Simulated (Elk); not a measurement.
# Sn (Im-3m) in Elk: single point with PBE

Aim: the single point of Sn with PBE.

Everything below comes from runs of Elk 11.2.3 (patched build). Logs are shortened: lines on timing, memory, paths and dates and some standing lists are left out, and cuts for length are marked.

### 1 The structure

The structure is cubic, space group Im-3m (No. 229). The conventional cell has a = 3.789 Å, b = 3.789 Å, c = 3.789 Å, α = 90.00°, β = 90.00°, γ = 90.00°. Around Sn (site symmetry m-3m) lie 8 Sn at 3.28 Å.

This isn't the form of Sn at room conditions, which is tetragonal (white tin).

### 2 Single point, PBE

Contents of elk.in:

```
tasks
  0

xctype
  20

rgkmax
  8.0

gmaxvr
  14.0

lmaxapw
  9

lmaxo
  8

nrmtscf
  1.5

nempty
  8

epspot
  1e-06

epsengy
  1e-05

maxscl
  120

stype
  3

swidth
  0.001837466

tforce
  .true.

sppath
  './'

avec
  -3.58037303981 3.58037303981 3.58037303981
  3.58037303981 -3.58037303981 3.58037303981
  3.58037303981 3.58037303981 -3.58037303981

atoms
  1
  'Sn.in'
  1
  0.0000000000 0.0000000000 0.0000000000   0.000 0.000 0.000

ngridk
  10 10 10
```

Contents of Sn.in:

```
 'Sn'                                       : spsymb
 'tin'                                      : spname
  -50.0000                                  : spzn
   216395.0922                              : spmass
  0.282843E-06    2.6000    49.2770    600    : rminsp, rmt, rmaxsp, nrmt
  17                                        : nstsp
   1   0   1   2.00000  T                   : nsp, lsp, ksp, occsp, spcore
   2   0   1   2.00000  T
   2   1   1   2.00000  T
   2   1   2   4.00000  T
   3   0   1   2.00000  T
   3   1   1   2.00000  T
   3   1   2   4.00000  T
   3   2   2   4.00000  T
   3   2   3   6.00000  T
   4   0   1   2.00000  T
   4   1   1   2.00000  F
   4   1   2   4.00000  F
   4   2   2   4.00000  F
   4   2   3   6.00000  F
   5   0   1   2.00000  F
   5   1   1   1.00000  F
   5   1   2   1.00000  F
   1                                        : apword
    0.1500   0  F                           : apwe0, apwdm, apwve
   0                                        : nlx
   5                                        : nlorb
   0   2                                    : lorbl, lorbord
    0.1500   0  F                           : lorbe0, lorbdm, lorbve
    0.1500   1  F
   1   2                                    : lorbl, lorbord
    0.1500   0  F                           : lorbe0, lorbdm, lorbve
    0.1500   1  F
   2   2                                    : lorbl, lorbord
    0.1500   0  F                           : lorbe0, lorbdm, lorbve
    0.1500   1  F
   1   2                                    : lorbl, lorbord
    0.1500   0  F                           : lorbe0, lorbdm, lorbve
   -3.1993   0  T
   2   2                                    : lorbl, lorbord
    0.1500   0  F                           : lorbe0, lorbdm, lorbve
   -0.9327   0  T
```

Potentials or basis: APW+lo.

On the command line:

```console
OMP_NUM_THREADS=2 elk
```

INFO.OUT:

```text
┌─────────────────────────┐
│ Elk code version 11.2.3 │
└─────────────────────────┘

All units are atomic (Hartree, Bohr, etc.)

┌─────────────────────────────────────────────────┐
│ Ground-state run starting from atomic densities │
└─────────────────────────────────────────────────┘

Lattice vectors :
  -3.580373040       3.580373040       3.580373040
   3.580373040      -3.580373040       3.580373040
   3.580373040       3.580373040      -3.580373040

Reciprocal lattice vectors :
  0.2729782647E-16  0.8774484163      0.8774484163
  0.8774484163      0.2729782647E-16  0.8774484163
  0.8774484163      0.8774484163      0.2729782647E-16

Unit cell volume      :    183.5882263
Brillouin zone volume :    1.351122664

Muffin-tin inner radius fraction :   0.1000000000E-01

Nuclei treated as point charges

Species : 1 (Sn)
 parameters loaded from : Sn.in
 name : tin
 nuclear charge    :   -50.00000000
 electronic charge :    50.00000000
 atomic mass :    216395.0922
 muffin-tin radius :    2.600000000
 number of radial points in muffin-tin :    897
 inner part over the whole radius :   0.9999503718E-02
 number on inner part of muffin-tin    :    646
 approximate nuclear radius :   0.8828114845E-04
 number of mesh points to nuclear radius :    336
 atomic positions (lattice), magnetic fields (Cartesian) :
  1 :   0.00000000  0.00000000  0.00000000    0.00000000  0.00000000  0.00000000

Total number of atoms per unit cell :    1
Total muffin-tin volume :    73.62217664
 ratio of muffin-tin to unit cell volume :   0.4010179635

Spin treatment :
 spin-unpolarised

Number of Bravais lattice symmetries :   48
Number of crystal symmetries         :   48
Crystal has inversion symmetry
Real symmetric eigensolver will be used

k-point grid :     10    10    10
k-point offset :    0.000000000       0.000000000       0.000000000
k-point set is reduced with full crystal symmetry group
Total number of k-points :       47

Muffin-tin radius times maximum |G+k| :    8.000000000
 using average radius
Maximum |G+k| for APW functions       :    3.076923077
Maximum (1/2)|G+k|²                   :    4.733727811
Maximum |G| for potential and density :    14.00000000
Constant for pseudocharge density :    9
 order of it for each species :   16
 order of it for pair densities of each species (exact exchange by exxq0 0: 18) :   13
Radial integration step length :    1

G-vector grid sizes :     28    28    28
Number of G-vectors :     8583

Maximum angular momentum used for
 APW functions            :    9
 outer part of muffin-tin :    8
 inner part of muffin-tin :    2

Total nuclear charge    :   -50.00000000
Total core charge       :    30.00000000
Total valence charge    :    20.00000000
Total excess charge     :    0.000000000
Total electronic charge :    50.00000000

Effective Wigner radius, rₛ :   0.9570370201

Number of empty states         :      8
Total number of valence states :     19
Total number of core states    :     30

Third-order local-orbitals added for an l without core states : T
Total number of local-orbitals :     17

Exchange-correlation functional :     20     0     0
 Perdew-Burke-Ernzerhof, Phys. Rev. Lett. 77, 3865 (1996)
 gradient requirement :    1
 generalised gradient approximation (GGA)

Smearing type :    3
[... 16 lines left out ...]

Energies :
 Fermi                       :     0.13693128221372
 sum of occupied eigenvalues :     -3734.9841081894
 electron kinetic            :      6504.3015077633
 core electron kinetic       :      6268.3791989200
 Coulomb                     :     -12518.333626199
 Coulomb potential           :     -10020.512321906
 nuclear-nuclear             :     -635.27483888219
 electron-nuclear            :     -13758.623975711
 Madelung                    :     -7508.0774652463
 xc potential                :     -218.77329404675
 exchange                    :     -162.60477635737
 correlation                 :     -2.7035394020809
 electron entropic           :    -0.25301451137333E-03
 total energy                :     -6179.3406872099

Density of states at Fermi energy :    23.34533447
 (states/Hartree/unit cell)

Estimated indirect band gap :   0.1964775996E-02
 from k-point 32 to k-point 45
Estimated direct band gap   :   0.3022902454E-01
 at k-point 46

Charges :
 core                        :    30.00000000
 valence                     :    20.00000000
 interstitial                :    2.000989919
 muffin-tins (core leakage)
  species : 1 (Sn)
   atom 1                    :    47.99901008     (  0.6621825045E-04)
 total in muffin-tins        :    47.99901008
 total calculated charge     :    49.99994087
 total charge                :    50.00000000
 error                       :   0.5912881935E-04

┌─────────────────┐
│ Loop number : 2 │
└─────────────────┘

Energies :
 Fermi                       :     0.13785656444339
 sum of occupied eigenvalues :     -3734.9550639951
 electron kinetic            :      6504.1665973383
 core electron kinetic       :      6268.2823181375
 Coulomb                     :     -12518.346990533
 Coulomb potential           :     -10020.500471809
 nuclear-nuclear             :     -635.27483888219
 electron-nuclear            :     -13758.661269941
 Madelung                    :     -7508.0967546283
 xc potential                :     -218.62118952438
 exchange                    :     -162.60564676402
 correlation                 :     -2.7035413179345
 electron entropic           :    -0.25326117750182E-03
 total energy                :     -6179.4898345376

Density of states at Fermi energy :    23.36291147
 (states/Hartree/unit cell)

Estimated indirect band gap :   0.1946827081E-02
 from k-point 32 to k-point 45
Estimated direct band gap   :   0.3019955140E-01
 at k-point 46

Charges :
 core                        :    30.00000000
 valence                     :    20.00000000
 interstitial                :    2.000469780
 muffin-tins (core leakage)
  species : 1 (Sn)
   atom 1                    :    47.99953022     (  0.6619166336E-04)
 total in muffin-tins        :    47.99953022
 total calculated charge     :    49.99994090
 total charge                :    50.00000000
 error                       :   0.5909513063E-04

RMS change in Kohn-Sham potential (target) :   0.8081764671E-01 (  0.1000000000E-05)
Absolute change in total energy (target)   :   0.1491473277     (  0.1000000000E-04)

[... 12 loops left out; their totals and residuals stand in TOTENERGY.OUT and RMSDVS.OUT ...]

┌──────────────────┐
│ Loop number : 15 │
└──────────────────┘

Energies :
 Fermi                       :     0.24676427663263
 sum of occupied eigenvalues :     -3730.3609316718
 electron kinetic            :      6505.0330921699
 core electron kinetic       :      6268.1794711609
 Coulomb                     :     -12518.764976628
 Coulomb potential           :     -10019.607364757
 nuclear-nuclear             :     -635.27483888219
 electron-nuclear            :     -13760.269133033
 Madelung                    :     -7508.9612942497
 xc potential                :     -215.78665908492
 exchange                    :     -162.64651372303
 correlation                 :     -2.7032441075104
 electron entropic           :    -0.26752044274142E-03
 total energy                :     -6179.0819098092

Density of states at Fermi energy :    24.04157933
 (states/Hartree/unit cell)

Estimated indirect band gap :   0.3198804534E-02
 from k-point 11 to k-point 4
Estimated direct band gap   :   0.2777520152E-01
 at k-point 46

Charges :
 core                        :    30.00000000
 valence                     :    20.00000000
 interstitial                :    1.957688741
 muffin-tins (core leakage)
  species : 1 (Sn)
   atom 1                    :    48.04231126     (  0.6461218902E-04)
 total in muffin-tins        :    48.04231126
 total calculated charge     :    49.99994302
 total charge                :    50.00000000
 error                       :   0.5698202801E-04

RMS change in Kohn-Sham potential (target) :   0.7611459067E-08 (  0.1000000000E-05)
Absolute change in total energy (target)   :   0.9323721315E-05 (  0.1000000000E-04)

Convergence targets achieved

┌──────────────────┐
│ Loop number : 16 │
└──────────────────┘

Energies :
 Fermi                       :     0.24676427711889
 sum of occupied eigenvalues :     -3730.3609316376
 electron kinetic            :      6505.0330922072
 core electron kinetic       :      6268.1794711331
 Coulomb                     :     -12518.764976729
 Coulomb potential           :     -10019.607364829
 nuclear-nuclear             :     -635.27483888219
 electron-nuclear            :     -13760.269133153
 Madelung                    :     -7508.9612943143
 xc potential                :     -215.78665901548
 exchange                    :     -162.64651372394
 correlation                 :     -2.7032441075790
 electron entropic           :    -0.26752044528212E-03
 total energy                :     -6179.0819098737

Density of states at Fermi energy :    24.04157958
 (states/Hartree/unit cell)

Estimated indirect band gap :   0.3198804379E-02
 from k-point 11 to k-point 4
Estimated direct band gap   :   0.2777520111E-01
 at k-point 46

Charges :
 core                        :    30.00000000
 valence                     :    20.00000000
 interstitial                :    1.957688744
 muffin-tins (core leakage)
  species : 1 (Sn)
   atom 1                    :    48.04231126     (  0.6461218848E-04)
 total in muffin-tins        :    48.04231126
 total calculated charge     :    49.99994302
 total charge                :    50.00000000
 error                       :   0.5698202842E-04

┌──────────────────────────────┐
│ Self-consistent loop stopped │
└──────────────────────────────┘

Wrote STATE.OUT

Warning : forces can be off the total's slope at a low rgkmax or by a GGA

Forces :
 species :    1 (Sn)
  atom :    1
   Hellmann-Feynman          :     0.00000000   -0.00000000   -0.00000000
   IBS                       :     0.00000000    0.00000000    0.00000000
   total force               :     0.00000000    0.00000000    0.00000000
   total magnitude           :     0.00000000
```

It took 6.3 s on 2 threads of Arm Neoverse V2, shared host; peak memory 0.06 GiB.

What came out:

| Item | Value |
| --- | --- |
| Free energy | -168141.3845 eV |
| Band gap on the k mesh | none (metal or under the smearing width) |
| Density of states at the Fermi level | 0.88 states/eV per cell |

Levels at points of the mesh, in eV from the Fermi level:
```
           k point  band 7  band 8  band 9  band 10  band 11  band 12  band 13  band 14
(0.00, 0.00, 0.00)  -21.40  -21.40  -11.05     8.00     8.00     8.00    12.63    12.63
(0.50, 0.00, 0.00)  -21.40  -21.31   -6.38    -4.39     3.64     5.50     7.98     8.27
(0.50, 0.50, 0.50)  -21.33  -21.33   -2.44    -0.45    -0.45    -0.45     3.87     3.87
```

### 3 For comparison

An earlier run on the cell as given: functional PBE; potentials or basis APW+lo converged; rgkmax 10; k mesh 10 × 10 × 10; occupations fermi-dirac, width 0.05 eV; no spin polarisation.

- Band gap on the k mesh: none (metal or under the smearing width)
- Density of states at the Fermi level: 0.88 states/eV per cell
